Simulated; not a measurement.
Input and output of a single-point calculation on a 7-atom cell of Ta2O5 (Cmmm) from a materials database (PBE). The cell was relaxed with r2SCAN and then strained (uniaxial +1.0 % along z, other directions held), with the atoms relaxed again with r2SCAN; k points keep the names of the unstrained zone.

Input file:
```yaml
crystal:
  lattice:
    - [3.8378397869, 0.0, -0.0301967499]
    - [0.0, 3.8578531213, 0.0]
    - [-1.8681013852, 0.0, 6.5969741888]
  atoms:
    - { symbol: Ta, position: [0.6450884738, 0.0, 0.7902473928] }
    - { symbol: Ta, position: [0.3549115262, 0.0, 0.2097526072] }
    - { symbol: O, position: [0.6487427102, 0.5, 0.7976519524] }
    - { symbol: O, position: [0.3512572898, 0.5, 0.2023480476] }
    - { symbol: O, position: [0.1855666978, 0.0, 0.8711959991] }
    - { symbol: O, position: [0.8144333022, 0.0, 0.1288040009] }
    - { symbol: O, position: [0.5, 0.0, 0.5] }
kpoints:
  mp_grid: { grid: [8, 6, 8] }
  band_path:
    path:
      - [0.0, 0.0, 0.0]
      - [0.0, 0.0, 0.5]
      - [0.4566462149, 0.0, 0.2716830376]
      - [0.5433537851, 0.0, -0.2716695807]
      - [0.0, -0.5, 0.0]
      - [0.5433537851, -0.5, -0.2716695807]
      - [0.4566462149, -0.5, 0.2716830376]
      - [0.0, -0.5, 0.5]
      - [0.5, 0.0, 6.7285e-06]
      - [0.5, 0.5, 0.0]
    npoints: 1
hamiltonian:
  xc: pbe
scf:
  occupations: { method: fermi_dirac, width: 0.02 }
  n_extra_bands: 5
output:
  forces: true
  stress: true
  eigenvalues: true
  write_density: true
  write_potential: true
  elf: true
  volumetric_format: npy
```

Run as `dft run input.yaml --threads 2 --pin off --max-ram 18432MiB --backend cpu --events-out ev --progress --plain --runs-dir out`. It took 10 s on 2 threads of AMD EPYC 7R13 Processor (Zen 3), on a shared host, load about 1.7 per core; peak host memory 0.68 GiB.

What the program printed (shortened):
```
scf.n_extra_bands = 5 over 28 filled bands (N_el = 56.0): the run solves 33 bands
Functional definition: PBE
Crystal: 7 atoms, lattice volume = 97.456 Å³
Basis set: ecut = 420 eV, 1931 PW (Γ)
Symmetry: 4 space group operations
Space group: P2/m (ITA 10)
k-points: 136 of 384
NSCF: frozen V_eff on 10 k-points
SCF converged after 7 iterations
Free energy (F): -22709.184799 eV
Fermi energy:    8.157410 eV
--- Per-component energies (eV) ---
  E_band       = -550.248475
  E_kinetic    = 1600.988182
  E_local      = -4428.155144
  E_nonlocal   = 268.649296
  E_hartree    = 1644.240901
  E_xc         = -802.734402
  E_vxc        = -874.442156
  E_paw        = -17584.795602
  E_vpaw       = -405.784294
  E_ewald      = -3407.390481
--- Forces (eV/Å), atoms counted from 1 ---
  atom   1  Ta      0.00051      0.00000      0.02297
  atom   2  Ta    -0.00051      0.00000    -0.02297
  atom   3  O     -0.00034      0.00000    -0.02200
  atom   4  O       0.00034      0.00000      0.02200
  atom   5  O     -0.00060      0.00000    -0.04931
  atom   6  O       0.00060      0.00000      0.04931
  atom   7  O       0.00000      0.00000      0.00000
--- Stress (GPa, compression-positive) ---
        2.547407       0.000000      -0.008287
        0.000000       5.438724       0.000000
       -0.008286       0.000000       1.158823
  P = ⅓ Tr σ = 3.0483 GPa (30.483 kbar)
```

bands.tsv, columns around the gap (it counts bands from 0):
```tsv
# k_distance	band_23	band_24	band_25	band_26	band_27	band_28	band_29	band_30	band_31
# fermi_ev = 8.157410
# [0, 0, 0] at k_distance = 0.000000
# [0, 0, 0.5] at k_distance = 0.477295
# [0.4566462149, 0, 0.2716830376] at k_distance = 1.224878
# [0.5433537851, 0, -0.2716695807] at k_distance = 1.722814
# [0, -0.5, 0] at k_distance = 2.928805
# [0.5433537851, -0.5, -0.2716695807] at k_distance = 3.818339
# [0.4566462149, -0.5, 0.2716830376] at k_distance = 4.316274
# [0, -0.5, 0.5] at k_distance = 5.063857
# [0.5, 0, 0.0000067285] at k_distance = 6.242871
# [0.5, 0.5, 0] at k_distance = 7.057208
# levels_relative_to = fermi_ev
0.000	-2.198	-2.030	-1.992	-1.756	-1.735	1.169	1.533	1.681	3.251
0.477	-2.249	-2.025	-2.011	-1.942	-1.896	1.134	1.574	1.676	3.132
1.225	-2.690	-2.309	-2.308	-2.094	-1.935	1.388	2.112	2.920	3.571
1.723	-2.690	-2.309	-2.308	-2.094	-1.935	1.388	2.112	2.920	3.571
2.929	-3.559	-3.500	-2.930	-2.777	-1.449	3.325	4.399	4.580	4.622
3.818	-3.696	-3.357	-1.757	-1.246	-1.180	2.172	3.732	4.463	5.055
4.316	-3.696	-3.357	-1.757	-1.246	-1.180	2.172	3.732	4.463	5.055
5.064	-3.550	-3.347	-2.857	-2.459	-1.496	3.128	4.377	4.405	4.607
6.243	-2.628	-2.330	-2.289	-2.100	-1.919	1.428	1.988	2.862	3.498
7.057	-3.665	-3.093	-1.796	-1.246	-1.144	2.065	3.835	4.479	5.072
```
In order the rows are Γ, Y, C₀, Σ₀, Z, A₀, E₀, T, S, (1/2, 1/2, 0).

Planar averages along the third cell vector, from rho_z.tsv and v_z.tsv (valence density with its augmentation; electrostatic potential energy of an electron, of which only differences have a meaning):
```tsv
z (Å)	ρ (e/Å³)	v_es (eV)
0.00	0.170	10.73
0.29	0.246	9.14
0.57	0.526	4.79
0.86	0.966	-0.93
1.14	1.289	-5.38
1.43	1.243	-5.76
1.71	0.930	-2.08
2.00	0.484	3.25
2.29	0.195	7.64
2.57	0.131	10.41
2.86	0.199	10.81
3.14	0.368	9.57
3.57	0.441	9.04
3.86	0.277	10.21
4.14	0.151	11.03
4.43	0.141	9.20
4.71	0.308	5.75
5.00	0.704	0.42
5.29	1.116	-4.19
5.57	1.308	-6.20
5.86	1.167	-3.54
6.14	0.738	2.07
6.43	0.357	7.11
6.71	0.188	10.40
```

The PBE gap is indirect, 2.28 eV (k = (1/2, 1/2, 0) to Y), below the direct gap of 2.90 eV at Γ. Edges are sought over the mesh and the listed points. With the atoms held, the mean pressure is +3.05 GPa (compression positive). The largest force is 0.05 eV/Å.

(Simulation; spin polarisation is off.)

Spin-orbit coupling is left out, which matters wherever the heavy atoms make up the band edges.
